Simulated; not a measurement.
Crystal: AlAs.

```
CELL_PARAMETERS angstrom
0.00000 2.83040 2.83040
2.83040 0.00000 2.83040
2.83040 2.83040 0.00000
ATOMIC_POSITIONS crystal
As 0.75000 0.75000 0.75000
Al 0.00000 0.00000 0.00000
```

Base run:

```yaml
Program: an electronic-structure code
Functional: PBE
Potentials_or_basis: all-electron LAPW, scalar-relativistic
Cutoff: 257 eV (chosen from the basis error)
Basis_error_allowed: 0.001 eV/atom
k_mesh: 8 × 8 × 8
Occupations: gaussian, width 0.026 eV
Spin: no spin polarisation
```

Its results: band gap on the k mesh 1.44 eV, indirect (least direct gap 2.05 eV); pressure 2.6 GPa.

Question: After a change of settings the same cell gave: band gap on the k mesh 1.70 eV, indirect (least direct gap 2.07 eV); pressure 4.9 GPa. Which change was it?
A. functional from PBE to PBEsol; occupations from gaussian, width 0.026 eV to gaussian, width 0.1 eV
B. functional from PBE to BLYP; occupations from gaussian, width 0.026 eV to fermi-dirac, width 0.05 eV
C. occupations from gaussian, width 0.026 eV to gaussian, width 0.012 eV

Answer: B.

Wall time of the runs with 2 atoms in the input: PBE single point (3 runs), 13 to 20 s each; PBEsol single point, 19 s; BLYP band structure, 19 s. They ran on one thread of Intel Xeon at 2.5 GHz (Skylake/Cascade Lake). The times give a sense of scale, and aren't a controlled comparison. The hosts were shared, and the program was a development build.
